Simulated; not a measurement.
Structure: AgBiS2 (R-3m) from a database structure, at its r2SCAN minimum. Ag has 6 S at 2.79 Å; Bi has 6 S at 2.84 Å; S has 3 Ag at 2.79 Å and 3 Bi at 2.84 Å.

Space group R-3m:H (No. 166). a = 4.029 Å, b = 4.029 Å, c = 19.007 Å, α = 90.00°, β = 90.00°, γ = 120.00°
```tsv
atom	site	symmetry	x	y	z
Ag	3b	-3m	0.3333	0.6667	0.1667
Bi	3a	-3m	0.0000	0.0000	0.0000
S	6c	3m	0.0000	0.0000	0.2476
```

3 runs of the program on this cell differ in the functional (and in the settings that go with it). Levels are in eV from each run's valence top; v1 is the last filled band, c1 the first empty one.

Run A, mean stress +1.1 GPa (compression positive):

| point | v5 | v3 | v1 | c1 | c2 | c3 |
| --- | --- | --- | --- | --- | --- | --- |
| Γ | -2.23 | -1.92 | -0.76 | 0.69 | 1.88 | 1.88 |
| T | -1.80 | -1.38 | -0.87 | 0.50 | 2.54 | 2.54 |
| H₂ | -3.02 | -2.05 | -0.65 | 1.41 | 3.08 | 3.73 |
| L | -2.79 | -2.15 | -1.75 | 0.90 | 3.46 | 3.57 |

Run B, mean stress 0.0 GPa (compression positive):

| point | v5 | v3 | v1 | c1 | c2 | c3 |
| --- | --- | --- | --- | --- | --- | --- |
| Γ | -2.39 | -2.05 | -0.85 | 0.95 | 2.07 | 2.07 |
| T | -1.93 | -1.48 | -0.87 | 0.78 | 2.72 | 2.72 |
| H₂ | -3.14 | -2.15 | -0.66 | 1.69 | 3.37 | 4.00 |
| L | -2.90 | -2.25 | -1.78 | 1.17 | 3.76 | 3.81 |

Run C, mean stress -4.9 GPa (compression positive):

| point | v5 | v3 | v1 | c1 | c2 | c3 |
| --- | --- | --- | --- | --- | --- | --- |
| Γ | -2.23 | -1.92 | -0.76 | 0.56 | 1.76 | 1.76 |
| T | -1.78 | -1.40 | -0.88 | 0.36 | 2.45 | 2.45 |
| H₂ | -3.09 | -2.08 | -0.67 | 1.26 | 2.99 | 3.65 |
| L | -2.85 | -2.20 | -1.79 | 0.73 | 3.37 | 3.49 |

Q: Match the runs to LDA, PBE, r2SCAN.

A: A is PBE, B is r2SCAN, C is LDA. In order of the gap: LDA 0.36, PBE 0.50, r2SCAN 0.78 eV. The stress vanishes for r2SCAN, which relaxed the cell.

Calculated for a static, non-magnetic cell.

Spin-orbit coupling is left out; in compounds of Pb, Bi, Tl or Hg it can lower a gap by up to about 1 eV, split its edges or invert the bands.

Wall time of the runs with 4 atoms in the input: LDA single point, 6.4 s; PBE band structure, 7 s; PBE relaxation, 8.9 s; r2SCAN single point, 16 s; r2SCAN relaxation, 30 s. They ran on 2 threads of Arm Neoverse V2. Launch command: `dft run input.yaml --threads 2 --pin off --max-ram 2211MiB --backend cpu --events-out ev --progress --plain --runs-dir out`. This isn't a like-for-like benchmark. The hosts were shared with other jobs. The program was a development build.
